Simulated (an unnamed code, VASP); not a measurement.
# Li2S in VASP and in the unnamed code

The input INCAR:

```
SYSTEM = Li2S
PREC     = Accurate       ! precision mode
ENCUT    = 520            ! plane-wave cutoff, eV
EDIFF    = 1E-6           ! SCF threshold, eV
ISMEAR   = 0              ! smearing method
SIGMA    = 0.05           ! smearing width, eV
LREAL    = .False.        ! projectors in reciprocal space
LASPH    = .True.         ! aspherical terms in the spheres
NELM     = 60             ! most SCF steps
ALGO     = Normal         ! electronic algorithm
ISIF     = 2              ! what is computed and relaxed
LWAVE    = .False.        ! write WAVECAR
LCHARG   = .False.        ! write CHGCAR
GGA      = PS             ! functional
NBANDS   = 13             ! bands
```

File KPOINTS:

```
regular mesh
0
Gamma
  8 8 8
  0 0 0
```

File POSCAR:

```
Li2S
1.0
    0.1605375000      2.8540000000      2.8540000000
    3.0145375000      0.0000000000      3.0145375000
    2.8540000000      2.8540000000      0.1605375000
Li S
2 1
Direct
    0.2500000000      0.2500000000      0.2500000000
    0.7500000000      0.7500000000      0.7500000000
    0.0000000000      0.0000000000      0.0000000000
```

Input for the unnamed code:

```yaml
crystal:
  lattice:
    - [0.1605375, 2.854, 2.854]
    - [3.0145375, 0.0, 3.0145375]
    - [2.854, 2.854, 0.1605375]
  atoms:
    - { symbol: Li, position: [0.25, 0.25, 0.25] }
    - { symbol: Li, position: [0.75, 0.75, 0.75] }
    - { symbol: S, position: [0.0, 0.0, 0.0] }
basis:
  ecutwfc: 420
kpoints:
  mp_grid: { grid: [8, 8, 8] }
hamiltonian:
  xc: pbesol
scf:
  occupations: { method: gaussian, width: 0.05 }
output:
  forces: true
  stress: true
  eigenvalues: true
```

Change from the starting cell: strain +0.1125 x Voigt [0, 0, 0, 0, 1, 0], atoms carried along.

Alike in both runs: task single point; functional PBEsol; k mesh 8 × 8 × 8; occupations gaussian, width 0.05 eV; no spin polarisation.

|  | VASP | unnamed code |
| --- | --- | --- |
| version | VASP 6.6.1 | unnamed code |
| potentials or method | VASP PAW PBE potentials, release 64 (Li_sv, S) | scalar-relativistic, plane waves, PAW |
| plane-wave cutoff (eV) | 520 | 420 |
| valence electrons in the cell | 12 | 12 |

|  | VASP | unnamed code | unnamed code less VASP |
| --- | --- | --- | --- |
| gap on the k mesh at the Fermi level (eV) | 2.99 | 2.99 | +0.001 |
| least direct gap on the mesh (eV) | 3.68 | 3.67 | -0.008 |
| rms of the force components (eV/Å) | 0.062 | 0.059 | -0.0035 |

Atom by atom the forces differ by 0.003 eV/Å (rms over components). With one functional, cell and mesh, what is left measures potentials, basis and numerics.

Caveats: the PAW data sets were made with another functional, which shifts forces and pressure a little (VASP). A k mesh can miss the band edges.
